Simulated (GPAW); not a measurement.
# SmZn (Pm-3m) in GPAW: convergence with bands over the usual count

Aim: find how far bands over the usual count must go before the results for SmZn settle, at PBE. This setting moves, with any that are tied to it; all else stays.

All numbers are computed with GPAW 26.7.0; they aren't measurements. Logs are shortened: lines on timing, memory, paths and dates and some standing lists are left out, and cuts for length are marked. The log counts tension as positive stress, the text compression.

### 1 Starting point

Symmetry: Pm-3m, No. 221, cubic system. The conventional cell has a = 3.622 Å, b = 3.622 Å, c = 3.622 Å, α = 90.00°, β = 90.00°, γ = 90.00°. Around Sm (site symmetry m-3m) lie 8 Zn at 3.14 Å. Around Zn (site symmetry m-3m) lie 8 Sm at 3.14 Å.

### 2 With bands over the usual count 0.72

run.py

```python
from ase.dft.bandgap import bandgap
from ase.io import read, write
from ase.units import GPa
from gpaw import GPAW, PW

atoms = read('POSCAR')
atoms.set_initial_magnetic_moments([5.0, 0.0])

calc = GPAW(mode=PW(800),
            xc='PBE',
            kpts={'size': (6, 6, 6), 'gamma': True},
            occupations={'name': 'fermi-dirac', 'width': 0.05},
            nbands=20,
            convergence={'density': 1e-05, 'energy': 1e-05},
            maxiter=100,
            txt='gpaw.txt')
atoms.calc = calc
energy = atoms.get_potential_energy()
forces = atoms.get_forces()
stress = atoms.get_stress()
calc.write('gs.gpw')
write('result.traj', atoms)
print(f'Energy: {energy:.6f} eV')
print('Forces (eV/A):')
print(forces.round(4))
print('Stress (GPa):', (stress / GPa).round(3))
print('Moments:', calc.get_magnetic_moments().round(3))
print('Fermi level:', round(calc.get_fermi_level(), 4), 'eV')
print(f'Gap: {bandgap(calc)[0]:.4f} eV, direct: {bandgap(calc, direct=True)[0]:.4f} eV')
```

POSCAR

```
SmZn
1.0
    3.6220000000      0.0000000000      0.0000000000
    0.0000000000      3.6220000000      0.0000000000
    0.0000000000      0.0000000000      3.6220000000
Sm Zn
1 1
Direct
    0.0000000000      0.0000000000      0.0000000000
    0.5000000000      0.5000000000      0.5000000000
```

Potentials or basis: GPAW PAW data sets (gpaw-data 1.2.1), pw.

Launch:

```sh
> OMP_NUM_THREADS=1 python run.py
```

gpaw.txt:

```text
__  _  _
 | _ |_)|_||  |
 |__||  | ||/\| - 26.7.0

Input parameters:
  mode=PW(ecut=800.0),
  convergence={'density': 1e-05, 'energy': 1e-05},
  kpts=MonkhorstPack(size=(6, 6, 6), gamma=True),
  maxiter=100,
  nbands=20,
  occupations=Occupations(name='fermi-dirac', width=0.05),
  xc=XC(name='PBE')

Diagonalizing LCAO Hamiltonian
Converting LCAO to pw mode
   .--------.
  /|        |
 * |        |
 | |  Zn    |
 | .--------.
 |/        /
 Sm-------*

Atoms  # Å, Bohr magnetons
|   | symbol |        x |        y |        z |    initial magnetic moments |
|---|--------|----------|----------|----------|-----------------------------|
| 0 |     Sm | 0.000000 | 0.000000 | 0.000000 | ( 0.0000,  0.0000,  5.0000) |
| 1 |     Zn | 1.811000 | 1.811000 | 1.811000 | ( 0.0000,  0.0000,  0.0000) |

Unit cell  # Å
| periodic |        x |        y |        z |  lengths |    angles |
|----------|----------|----------|----------|----------|-----------|
|      yes | 3.622000 | 0.000000 | 0.000000 | 3.622000 | 90.000000 |
|      yes | 0.000000 | 3.622000 | 0.000000 | 3.622000 | 90.000000 |
|      yes | 0.000000 | 0.000000 | 3.622000 | 3.622000 | 90.000000 |

Number of symmetries: 48
Symmetry operations  # r_c * U_cc + t_c -> r_c
|    | kind |            matrix            |
|----|------|------------------------------|
|  0 |  E   |  1, 0, 0,  0, 1, 0,  0, 0, 1 |
|  1 |  σ   |  1, 0, 0,  0, 1, 0,  0, 0,-1 |
|  2 |  σ   |  1, 0, 0,  0, 0, 1,  0, 1, 0 |
|  3 |  C4  |  1, 0, 0,  0, 0, 1,  0,-1, 0 |
|  4 |  C4  |  1, 0, 0,  0, 0,-1,  0, 1, 0 |
|  5 |  σ   |  1, 0, 0,  0, 0,-1,  0,-1, 0 |
|  6 |  σ   |  1, 0, 0,  0,-1, 0,  0, 0, 1 |
|  7 |  C2  |  1, 0, 0,  0,-1, 0,  0, 0,-1 |
|  8 |  σ   |  0, 1, 0,  1, 0, 0,  0, 0, 1 |
|  9 |  C2  |  0, 1, 0,  1, 0, 0,  0, 0,-1 |
| 10 |  C3  |  0, 1, 0,  0, 0, 1,  1, 0, 0 |
| 11 |  S6  |  0, 1, 0,  0, 0, 1, -1, 0, 0 |
| 12 |  S6  |  0, 1, 0,  0, 0,-1,  1, 0, 0 |
| 13 |  C3  |  0, 1, 0,  0, 0,-1, -1, 0, 0 |
| 14 |  C4  |  0, 1, 0, -1, 0, 0,  0, 0, 1 |
| 15 |  S4  |  0, 1, 0, -1, 0, 0,  0, 0,-1 |
| 16 |  C3  |  0, 0, 1,  1, 0, 0,  0, 1, 0 |
| 17 |  S6  |  0, 0, 1,  1, 0, 0,  0,-1, 0 |
| 18 |  σ   |  0, 0, 1,  0, 1, 0,  1, 0, 0 |
| 19 |  C4  |  0, 0, 1,  0, 1, 0, -1, 0, 0 |
| 20 |  C2  |  0, 0, 1,  0,-1, 0,  1, 0, 0 |
| 21 |  S4  |  0, 0, 1,  0,-1, 0, -1, 0, 0 |
| 22 |  S6  |  0, 0, 1, -1, 0, 0,  0, 1, 0 |
| 23 |  C3  |  0, 0, 1, -1, 0, 0,  0,-1, 0 |
| 24 |  S6  |  0, 0,-1,  1, 0, 0,  0, 1, 0 |
| 25 |  C3  |  0, 0,-1,  1, 0, 0,  0,-1, 0 |
| 26 |  C4  |  0, 0,-1,  0, 1, 0,  1, 0, 0 |
| 27 |  σ   |  0, 0,-1,  0, 1, 0, -1, 0, 0 |
| 28 |  S4  |  0, 0,-1,  0,-1, 0,  1, 0, 0 |
| 29 |  C2  |  0, 0,-1,  0,-1, 0, -1, 0, 0 |
| 30 |  C3  |  0, 0,-1, -1, 0, 0,  0, 1, 0 |
| 31 |  S6  |  0, 0,-1, -1, 0, 0,  0,-1, 0 |
| 32 |  C4  |  0,-1, 0,  1, 0, 0,  0, 0, 1 |
| 33 |  S4  |  0,-1, 0,  1, 0, 0,  0, 0,-1 |
| 34 |  S6  |  0,-1, 0,  0, 0, 1,  1, 0, 0 |
| 35 |  C3  |  0,-1, 0,  0, 0, 1, -1, 0, 0 |
| 36 |  C3  |  0,-1, 0,  0, 0,-1,  1, 0, 0 |
| 37 |  S6  |  0,-1, 0,  0, 0,-1, -1, 0, 0 |
| 38 |  σ   |  0,-1, 0, -1, 0, 0,  0, 0, 1 |
| 39 |  C2  |  0,-1, 0, -1, 0, 0,  0, 0,-1 |
| 40 |  σ   | -1, 0, 0,  0, 1, 0,  0, 0, 1 |
| 41 |  C2  | -1, 0, 0,  0, 1, 0,  0, 0,-1 |
[... 100 lines left out ...]
    |    s |        |      21.234 |    1.286 |
    |    p |        |      26.095 |    1.270 |
    |    d |        |      17.070 |    1.180 |

    Using partial waves for Zn as LCAO basis

Reference energy: -332599.096370  # eV

eigensolver:
  PPCG
  Converge bands: occupied
  niter=2

density mixing:
  MSR1-Mixer
  Pratt-step length: 0.05
  Maximum mixing coefficient: 0.75
  Old densities: 10
  SVD Regularization: 0.005
  Good broyden scale: 1.0
  Trust region scale: 1.0
  Backstep threshold: 4.0
  History deletion threshold: 6.0
  Fourier metric: weight=20.0, sigma=0.015

occupation numbers:
  Fermi-Dirac:
    width: 0.0500  # eV

poisson solver:
  ecut: 6400.0  # eV

xc functional:
  name: PBE with 2 nearest neighbor stencil

convergence criteria:
- Maximum integral of absolute [dens]ity change: 1e-05 electrons / valence electron
- Maximum [total energy] change in last 3 cyles: 1e-05 eV / valence electron
- Maximum integral of absolute [eigenst]ate change: 4e-08 eV^2 / valence electron
maximum number of iterations: 100

SCF iterations
|iter     | |      energy | eigst |  dens |  magmom |
|---------|-|-------------|-------|-------|---------|
|iter:   1| |  -14.786612 | +0.43 |       |  +5.0096|
|iter:   2| |   -9.673110 | -0.27 | -0.47 |  +4.8918|
|iter:   3| |   -9.672155 | -1.41 | -1.19 |  +4.9361|
|iter:   4| |   -9.608906 | -1.30 | -1.24 |  +5.1475|
|iter:   5| |   -9.675587 | -1.47 | -1.38 |  +5.4131|
|iter:   6| |   -9.696560 | -2.47 | -1.53 |  +5.6874|
|iter:   7| |   -9.683492 | -2.33 | -1.79 |  +5.8905|
|iter:   8| |   -9.683746 | -3.56 | -2.53 |  +5.9034|
|iter:   9| |   -9.683697c| -4.04 | -2.66 |  +5.9260|
|iter:  10| |   -9.683744c| -5.17 | -3.38 |  +5.9325|
|iter:  11| |   -9.683766c| -5.60 | -3.65 |  +5.9391|
|iter:  12| |   -9.683781c| -6.54 | -4.05 |  +5.9401|
|iter:  13| |   -9.683782c| -7.04 | -4.70 |  +5.9405|
|iter:  14| |   -9.683783c| -7.25 | -5.13c|  +5.9406|
|iter:  15| |   -9.683783c| -7.71c| -5.54c|  +5.9406|

Converged in 15 steps
Energy contributions relative to reference atoms: (reference = -332599.096370)

Energy contributions:
  Kinetic:         -11.509915
  Coulomb:          12.596802
  Zero:              0.539364
  External:          0.000000
  Xc:              -11.258017
  Entropy:          -0.104034
  Spinorbit:         0.000000
  ----------------------------
  Free energy:      -9.735800
  Extrapolated:     -9.683783

dipole moment: (-20.806477, -20.806477, -20.806477)  # |e|*Ang

Total magnetic moment: (0.000000, 0.000000, 5.940641)

Local magnetic moments
|        x |        y |        z |
|----------|----------|----------|
| 0.000000 | 0.000000 | 5.490974 |  # Sm   0
| 0.000000 | 0.000000 | 0.011644 |  # Zn   1

Fermi level: 8.245
Eigenvalues  # (at kpt = [0.000, 0.000, 0.000])
| band index |      eig [eV] | occ [0-1] |      eig [eV] | occ [0-1] |
|------------|---------------|-----------|---------------|-----------|
|          0 |       -31.604 |     1.000 |       -29.004 |     1.000 |
|        ... |               |           |               |           |
|          6 |         1.292 |     1.000 |         1.296 |     1.000 |
|          7 |         1.292 |     1.000 |         1.296 |     1.000 |
|          8 |         1.292 |     1.000 |         1.296 |     1.000 |
|          9 |         1.497 |     1.000 |         1.815 |     1.000 |
|         10 |         8.051 |     0.980 |         9.047 |     0.000 |
|         11 |         8.051 |     0.980 |         9.047 |     0.000 |
|         12 |         8.051 |     0.980 |        11.550 |     0.000 |
|         13 |         8.082 |     0.963 |        11.550 |     0.000 |
|         14 |         8.082 |     0.963 |        11.550 |     0.000 |
|         15 |         8.082 |     0.963 |        11.844 |     0.000 |
|         16 |         8.223 |     0.607 |        11.844 |     0.000 |
|         17 |         8.271 |     0.374 |        11.844 |     0.000 |
|         18 |         8.271 |     0.374 |        12.086 |     0.000 |
|         19 |        13.398 |     0.000 |        14.219 |     0.000 |

No gap
No difference between direct/indirect transitions

Forces  # eV/Ang
|        x |        y |       z |
|----------|----------|---------|
| -0.00000 | -0.00000 | 0.00000 |  # Sm   0
| -0.00000 | -0.00000 | 0.00000 |  # Zn   1

Stress tensor  # eV/Ang^3
|         x |         y |         z |
|-----------|-----------|-----------|
| -0.023854 |  0.000000 |  0.000000 |
|  0.000000 | -0.023854 |  0.000000 |
|  0.000000 |  0.000000 | -0.023854 |

# Writing to gs.gpw (mode='')
```

stdout:

```text
Energy: -9.683783 eV
Forces (eV/A):
[[-0. -0.  0.]
 [-0. -0.  0.]]
Stress (GPa): [-3.822 -3.822 -3.822  0.     0.     0.   ]
Moments: [5.491 0.012]
Fermi level: 8.2451 eV
Gap: 0.0000 eV, direct: 0.0000 eV
```

It took 50 s on 1 thread of Arm Neoverse V1, shared host; peak memory 0.22 GiB.

What came out:

- Free energy: -9.7358 eV
- Pressure: 3.8 GPa
- Band gap on the k mesh: none (metal or under the smearing width)
- Net moment: 5.94 μB per cell
- Site moments: Sm +5.49; Zn +0.01 μB

### 3 With bands over the usual count 0.8

Changes to run.py since step 2:

```diff
@@ -12,3 +12,3 @@
             occupations={'name': 'fermi-dirac', 'width': 0.05},
-            nbands=20,
+            nbands=22,
             convergence={'density': 1e-05, 'energy': 1e-05},
```

POSCAR is that of step 2.

Potentials or basis: GPAW PAW data sets (gpaw-data 1.2.1), pw.

Launch:

```sh
> OMP_NUM_THREADS=1 python run.py
```

Run time: 56 s. Hardware: 1 thread of Arm Neoverse V1, shared host; peak memory 0.22 GiB.

Results (log left out):

```yaml
Free_energy: -9.7358 eV
Pressure: 3.8 GPa
Band_gap_on_the_k_mesh: none (metal or under the smearing width)
Net_moment: 5.94 μB per cell
Site_moments: Sm +5.49; Zn +0.01 μB
```

### 4 With bands over the usual count 0.9

Changes to run.py since step 3:

```diff
@@ -12,3 +12,3 @@
             occupations={'name': 'fermi-dirac', 'width': 0.05},
-            nbands=22,
+            nbands=25,
             convergence={'density': 1e-05, 'energy': 1e-05},
```

POSCAR is that of step 3.

Launch:

```sh
> OMP_NUM_THREADS=1 python run.py
```

It took 63 s on 1 thread of Arm Neoverse V1, shared host; peak memory 0.23 GiB.

Results (log left out):

```
Free energy            : -9.7358 eV
Pressure               : 3.8 GPa
Band gap on the k mesh : none (metal or under the smearing width)
Net moment             : 5.94 μB per cell
Site moments           : Sm +5.49; Zn +0.01 μB
```

### 5 With bands over the usual count 1

Changes to run.py since step 4:

```diff
@@ -12,3 +12,3 @@
             occupations={'name': 'fermi-dirac', 'width': 0.05},
-            nbands=25,
+            nbands=28,
             convergence={'density': 1e-05, 'energy': 1e-05},
```

POSCAR is that of step 4.

Launch:

```sh
> OMP_NUM_THREADS=1 python run.py
```

It took 69 s on 1 thread of Arm Neoverse V1, shared host; peak memory 0.23 GiB.

Results (log left out):

```
Free energy            : -9.7358 eV
Pressure               : 3.8 GPa
Band gap on the k mesh : none (metal or under the smearing width)
Net moment             : 5.94 μB per cell
Site moments           : Sm +5.49; Zn +0.01 μB
```

### 6 With bands over the usual count 1.3

Changes to run.py since step 5:

```diff
@@ -12,3 +12,3 @@
             occupations={'name': 'fermi-dirac', 'width': 0.05},
-            nbands=28,
+            nbands=36,
             convergence={'density': 1e-05, 'energy': 1e-05},
```

POSCAR is that of step 5.

Potentials or basis: GPAW PAW data sets (gpaw-data 1.2.1), pw.

Launch:

```sh
> OMP_NUM_THREADS=1 python run.py
```

It took 84 s on 1 thread of Arm Neoverse V1, shared host; peak memory 0.25 GiB.

Results (log left out):

| Item | Value |
| --- | --- |
| Free energy | -9.7358 eV |
| Pressure | 3.8 GPa |
| Band gap on the k mesh | none (metal or under the smearing width) |
| Net moment | 5.94 μB per cell |
| Site moments | Sm +5.49; Zn +0.01 μB |

### 7 With bands over the usual count 1.7

Changes to run.py since step 6:

```diff
@@ -12,3 +12,3 @@
             occupations={'name': 'fermi-dirac', 'width': 0.05},
-            nbands=36,
+            nbands=47,
             convergence={'density': 1e-05, 'energy': 1e-05},
```

POSCAR is that of step 6.

Launch:

```sh
> OMP_NUM_THREADS=1 python run.py
```

Run time: 1.9 min. Hardware: 1 thread of Arm Neoverse V1, shared host; peak memory 0.26 GiB.

The run converged. Its results:

```
Free energy            : -9.7358 eV
Pressure               : 3.8 GPa
Band gap on the k mesh : none (metal or under the smearing width)
Net moment             : 5.94 μB per cell
Site moments           : Sm +5.49; Zn +0.01 μB
```

### 8 With bands over the usual count 2.5

Changes to run.py since step 7:

```diff
@@ -12,3 +12,3 @@
             occupations={'name': 'fermi-dirac', 'width': 0.05},
-            nbands=47,
+            nbands=69,
             convergence={'density': 1e-05, 'energy': 1e-05},
```

POSCAR is that of step 7.

Launch:

```sh
> OMP_NUM_THREADS=1 python run.py
```

Run time: 2.9 min. Hardware: 1 thread of Arm Neoverse V1, shared host; peak memory 0.3 GiB.

It converged, with:

```yaml
Free_energy: -9.7358 eV
Pressure: 3.8 GPa
Band_gap_on_the_k_mesh: none (metal or under the smearing width)
Net_moment: 5.94 μB per cell
Site_moments: Sm +5.49; Zn +0.01 μB
```

### 9 Result

| bands over the usual count | energy less the tightest run, at zero smearing (meV/atom) | SCF cycles | CPU time (s) | peak memory (GiB) |
| --- | --- | --- | --- | --- |
| 0.72 | 0.00 | 15 | 50 | 0.22 |
| 0.8 | 0.00 | 15 | 56 | 0.22 |
| 0.9 | 0.00 | 15 | 63 | 0.23 |
| 1 | 0.00 | 15 | 69 | 0.23 |
| 1.3 | 0.00 | 14 | 84 | 0.25 |
| 1.7 | 0.00 | 15 | 110 | 0.26 |
| 2.5 | 0.00 | 15 | 180 | 0.3 |

Against the tightest run, the energy stays within 1 meV/atom from 0.72 on. The tightest run that finished is the yardstick and may itself not be fully converged.

Caveats: one-centre terms of the f shell are cut off; the magnetic or orbital state may not be the lowest; spin-orbit coupling is left out, which moves the levels of the heavy elements; without U or exact exchange the f levels are misplaced, which can close gaps and shift moments and volumes.
